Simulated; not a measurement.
**BaSi: 30 steps of 3.0 fs from 1200 K**

Method: DFT, LDA, all-electron LAPW, scalar-relativistic.

Command: `dft run input.yaml --threads 2 --pin off --max-ram 6144MiB --backend cpu --events-out ev --progress --plain --runs-dir out` The run took 13 min on 2 threads of Arm Neoverse V2, on a shared host, peak memory 0.49 GiB.

```yaml
crystal:
  lattice:
    - [2.514, -5.9645, 0.0]
    - [2.514, 5.9645, 0.0]
    - [0.0, 0.0, 4.131]
  atoms:
    - { symbol: Ba, position: [0.86, 0.14, 0.25] }
    - { symbol: Ba, position: [0.14, 0.86, 0.75] }
    - { symbol: Si, position: [0.562, 0.438, 0.25] }
    - { symbol: Si, position: [0.438, 0.562, 0.75] }
kpoints:
  mp_grid: { grid: [4, 4, 5] }
scf:
  occupations: { method: fermi_dirac, width: 0.08 }
hamiltonian:
  xc: lda
  pseudopotentials: { kind: all_electron, lapw: { basis_error: 0.001 } }
output:
  forces: true
  stress: true
md:
  timestep: 3.0
  n_steps: 30
  ensemble: nvt_langevin
  temperature: 1200
  initial_velocities: maxwell_boltzmann
  seed: 768022
```

No spin–orbit coupling, which matters for the heavy atoms here.

The geometry is COD entry 2311051, unchecked; take it as a test cell.

Each frame lists Cartesian positions (Å) and forces (eV/Å). Free energies count from the first step, -458137.3801 eV.

Step 0 (t = 0.0 fs): E = 0.0 meV, T = 900 K

```
Ba    2.5140   -4.2944    1.0328     0.000  -0.073   0.000
Ba    2.5140    4.2944    3.0983     0.000   0.073   0.000
Si    2.5140   -0.7396    1.0328     0.000   0.481   0.000
Si    2.5140    0.7396    3.0983     0.000  -0.481   0.000
```

Step 1 (t = 3.0 fs): E = -10.7 meV, T = 829 K

```
Ba    2.5038   -4.2915    1.0256     0.046  -0.060   0.019
Ba    2.5241    4.2863    3.1039    -0.040   0.116   0.001
Si    2.5121   -0.7109    1.0432     0.011   0.301  -0.056
Si    2.5177    0.7366    3.0962    -0.017  -0.356   0.036
```

Step 2 (t = 6.0 fs): E = -14.8 meV, T = 737 K

```
Ba    2.4951   -4.2881    1.0192     0.092  -0.045   0.035
Ba    2.5338    4.2799    3.1102    -0.068   0.156  -0.010
Si    2.5147   -0.6808    1.0473     0.009   0.113  -0.084
Si    2.5234    0.7340    3.0942    -0.034  -0.224   0.059
```

Step 3 (t = 9.0 fs): E = -12.2 meV, T = 890 K

```
Ba    2.4900   -4.2839    1.0119     0.130  -0.022   0.052
Ba    2.5426    4.2742    3.1151    -0.083   0.204  -0.031
Si    2.5225   -0.6446    1.0437    -0.009  -0.094  -0.069
Si    2.5266    0.7353    3.0929    -0.038  -0.087   0.048
```

Step 4 (t = 12.0 fs): E = -2.1 meV, T = 708 K

```
Ba    2.4863   -4.2782    1.0036     0.161  -0.005   0.075
Ba    2.5494    4.2689    3.1186    -0.091   0.253  -0.057
Si    2.5321   -0.6083    1.0335    -0.032  -0.299   0.002
Si    2.5271    0.7365    3.0950    -0.037   0.051  -0.020
```

Step 5 (t = 15.0 fs): E = +15.1 meV, T = 638 K

```
Ba    2.4825   -4.2699    0.9967     0.182   0.000   0.103
Ba    2.5543    4.2642    3.1215    -0.102   0.297  -0.080
Si    2.5352   -0.5766    1.0223    -0.044  -0.484   0.123
Si    2.5262    0.7358    3.1033    -0.036   0.186  -0.147
```

Step 6 (t = 18.0 fs): E = +36.8 meV, T = 552 K

```
Ba    2.4789   -4.2601    0.9905     0.189  -0.006   0.133
Ba    2.5592    4.2594    3.1215    -0.121   0.338  -0.088
Si    2.5319   -0.5504    1.0154    -0.041  -0.638   0.240
Si    2.5212    0.7350    3.1144    -0.027   0.306  -0.285
```

Step 7 (t = 21.0 fs): E = +61.0 meV, T = 586 K

```
Ba    2.4745   -4.2502    0.9832     0.195  -0.021   0.155
Ba    2.5644    4.2534    3.1202    -0.142   0.377  -0.091
Si    2.5275   -0.5284    1.0117    -0.037  -0.779   0.308
Si    2.5152    0.7314    3.1197    -0.016   0.423  -0.373
```

Step 8 (t = 24.0 fs): E = +81.3 meV, T = 626 K

```
Ba    2.4696   -4.2410    0.9746     0.200  -0.043   0.169
Ba    2.5703    4.2446    3.1172    -0.164   0.419  -0.087
Si    2.5205   -0.5123    1.0125    -0.028  -0.878   0.295
Si    2.5108    0.7282    3.1177    -0.008   0.502  -0.377
```

Step 9 (t = 27.0 fs): E = +94.2 meV, T = 696 K

```
Ba    2.4676   -4.2311    0.9658     0.195  -0.073   0.180
Ba    2.5767    4.2336    3.1119    -0.186   0.467  -0.073
Si    2.5112   -0.5026    1.0189    -0.011  -0.919   0.208
Si    2.5066    0.7291    3.1132     0.002   0.524  -0.315
```

Step 10 (t = 30.0 fs): E = +109.6 meV, T = 803 K

```
Ba    2.4680   -4.2195    0.9558     0.181  -0.109   0.191
Ba    2.5811    4.2232    3.1051    -0.199   0.511  -0.053
Si    2.5047   -0.4934    1.0294     0.002  -0.970   0.074
Si    2.5017    0.7267    3.1072     0.015   0.568  -0.212
```

Step 11 (t = 33.0 fs): E = +129.9 meV, T = 789 K

```
Ba    2.4702   -4.2064    0.9448     0.159  -0.149   0.204
Ba    2.5830    4.2143    3.0973    -0.205   0.548  -0.029
Si    2.4981   -0.4841    1.0420     0.016  -1.036  -0.080
Si    2.4962    0.7212    3.1019     0.030   0.638  -0.095
```

Step 12 (t = 36.0 fs): E = +151.5 meV, T = 546 K

```
Ba    2.4731   -4.1945    0.9346     0.133  -0.183   0.215
Ba    2.5848    4.2067    3.0908    -0.210   0.581  -0.011
Si    2.4883   -0.4751    1.0532     0.034  -1.093  -0.228
Si    2.4926    0.7183    3.0966     0.043   0.695   0.023
```

Step 13 (t = 39.0 fs): E = +168.8 meV, T = 497 K

```
Ba    2.4757   -4.1854    0.9239     0.106  -0.206   0.229
Ba    2.5859    4.2002    3.0853    -0.217   0.609   0.001
Si    2.4775   -0.4690    1.0602     0.054  -1.123  -0.337
Si    2.4878    0.7190    3.0917     0.057   0.721   0.108
```

Step 14 (t = 42.0 fs): E = +175.5 meV, T = 811 K

```
Ba    2.4794   -4.1770    0.9103     0.076  -0.231   0.253
Ba    2.5846    4.1921    3.0797    -0.221   0.640   0.011
Si    2.4685   -0.4714    1.0665     0.074  -1.089  -0.412
Si    2.4800    0.7245    3.0895     0.071   0.681   0.149
```

Step 15 (t = 45.0 fs): E = +170.7 meV, T = 698 K

```
Ba    2.4830   -4.1674    0.8967     0.046  -0.266   0.280
Ba    2.5824    4.1845    3.0741    -0.228   0.663   0.023
Si    2.4590   -0.4857    1.0729     0.099  -0.979  -0.464
Si    2.4716    0.7320    3.0889     0.083   0.582   0.161
```

Step 16 (t = 48.0 fs): E = +162.0 meV, T = 657 K

```
Ba    2.4872   -4.1568    0.8856     0.017  -0.309   0.301
Ba    2.5810    4.1805    3.0703    -0.243   0.666   0.031
Si    2.4469   -0.5074    1.0768     0.130  -0.839  -0.486
Si    2.4647    0.7349    3.0881     0.096   0.482   0.154
```

Step 17 (t = 51.0 fs): E = +151.7 meV, T = 826 K

```
Ba    2.4938   -4.1460    0.8759    -0.015  -0.355   0.318
Ba    2.5802    4.1791    3.0654    -0.261   0.655   0.041
Si    2.4322   -0.5341    1.0777     0.168  -0.667  -0.473
Si    2.4603    0.7363    3.0888     0.108   0.367   0.114
```

Step 18 (t = 54.0 fs): E = +142.0 meV, T = 791 K

```
Ba    2.4999   -4.1353    0.8690    -0.041  -0.406   0.330
Ba    2.5781    4.1763    3.0598    -0.279   0.649   0.050
Si    2.4165   -0.5664    1.0745     0.210  -0.438  -0.422
Si    2.4583    0.7419    3.0901     0.110   0.194   0.041
```

Step 19 (t = 57.0 fs): E = +140.8 meV, T = 612 K

```
Ba    2.5051   -4.1252    0.8639    -0.065  -0.458   0.335
Ba    2.5759    4.1723    3.0570    -0.297   0.651   0.048
Si    2.4016   -0.5975    1.0674     0.250  -0.206  -0.361
Si    2.4536    0.7492    3.0886     0.112   0.013  -0.023
```

Step 20 (t = 60.0 fs): E = +148.3 meV, T = 695 K

```
Ba    2.5093   -4.1157    0.8587    -0.086  -0.513   0.334
Ba    2.5738    4.1678    3.0545    -0.317   0.653   0.041
Si    2.3882   -0.6273    1.0580     0.285   0.008  -0.310
Si    2.4468    0.7542    3.0834     0.117  -0.148  -0.064
```

Step 21 (t = 63.0 fs): E = +164.4 meV, T = 664 K

```
Ba    2.5116   -4.1068    0.8529    -0.097  -0.574   0.330
Ba    2.5721    4.1622    3.0527    -0.341   0.653   0.029
Si    2.3732   -0.6588    1.0477     0.324   0.224  -0.265
Si    2.4418    0.7577    3.0764     0.114  -0.303  -0.094
```

Step 22 (t = 66.0 fs): E = +187.5 meV, T = 687 K

```
Ba    2.5147   -4.0984    0.8473    -0.109  -0.632   0.324
Ba    2.5704    4.1565    3.0530    -0.368   0.655   0.005
Si    2.3554   -0.6866    1.0335     0.369   0.420  -0.206
Si    2.4379    0.7618    3.0676     0.108  -0.443  -0.123
```

Step 23 (t = 69.0 fs): E = +215.4 meV, T = 862 K

```
Ba    2.5176   -4.0887    0.8439    -0.115  -0.700   0.307
Ba    2.5677    4.1503    3.0543    -0.395   0.656  -0.033
Si    2.3367   -0.7141    1.0135     0.416   0.601  -0.131
Si    2.4362    0.7626    3.0557     0.094  -0.557  -0.143
```

Step 24 (t = 72.0 fs): E = +248.1 meV, T = 773 K

```
Ba    2.5190   -4.0794    0.8418    -0.110  -0.780   0.284
Ba    2.5642    4.1431    3.0567    -0.424   0.650  -0.074
Si    2.3193   -0.7440    0.9946     0.463   0.776  -0.067
Si    2.4378    0.7582    3.0417     0.071  -0.645  -0.142
```

Step 25 (t = 75.0 fs): E = +277.9 meV, T = 698 K

```
Ba    2.5206   -4.0707    0.8411    -0.102  -0.862   0.258
Ba    2.5600    4.1349    3.0605    -0.444   0.644  -0.118
Si    2.3058   -0.7690    0.9773     0.499   0.902  -0.014
Si    2.4406    0.7488    3.0267     0.047  -0.685  -0.125
```

Step 26 (t = 78.0 fs): E = +297.1 meV, T = 687 K

```
Ba    2.5214   -4.0616    0.8421    -0.098  -0.934   0.227
Ba    2.5550    4.1274    3.0649    -0.454   0.640  -0.172
Si    2.2958   -0.7836    0.9557     0.519   0.957   0.048
Si    2.4401    0.7356    3.0091     0.034  -0.664  -0.103
```

Step 27 (t = 81.0 fs): E = +306.7 meV, T = 521 K

```
Ba    2.5211   -4.0556    0.8430    -0.096  -0.989   0.195
Ba    2.5489    4.1216    3.0675    -0.458   0.631  -0.224
Si    2.2883   -0.7926    0.9329     0.528   0.967   0.103
Si    2.4393    0.7199    2.9891     0.025  -0.609  -0.074
```

Step 28 (t = 84.0 fs): E = +316.6 meV, T = 474 K

```
Ba    2.5206   -4.0523    0.8430    -0.093  -1.031   0.169
Ba    2.5431    4.1152    3.0685    -0.460   0.625  -0.272
Si    2.2810   -0.8000    0.9102     0.540   0.973   0.160
Si    2.4404    0.7066    2.9708     0.013  -0.567  -0.057
```

Step 29 (t = 87.0 fs): E = +330.0 meV, T = 644 K

```
Ba    2.5201   -4.0495    0.8412    -0.085  -1.069   0.145
Ba    2.5376    4.1069    3.0687    -0.461   0.627  -0.318
Si    2.2736   -0.8066    0.8877     0.557   0.980   0.208
Si    2.4469    0.6953    2.9508    -0.011  -0.538  -0.035
```

Step 30 (t = 90.0 fs): E = +337.9 meV, T = 709 K

```
Ba    2.5189   -4.0473    0.8395    -0.070  -1.108   0.116
Ba    2.5318    4.0984    3.0670    -0.449   0.628  -0.354
Si    2.2706   -0.8115    0.8665     0.565   0.960   0.231
Si    2.4616    0.6797    2.9263    -0.047  -0.481   0.008
```

(1) What is the mean temperature over the last 16 frames?

Answers

(1) 687 K; so short a run of so small a cell isn't equilibrated.
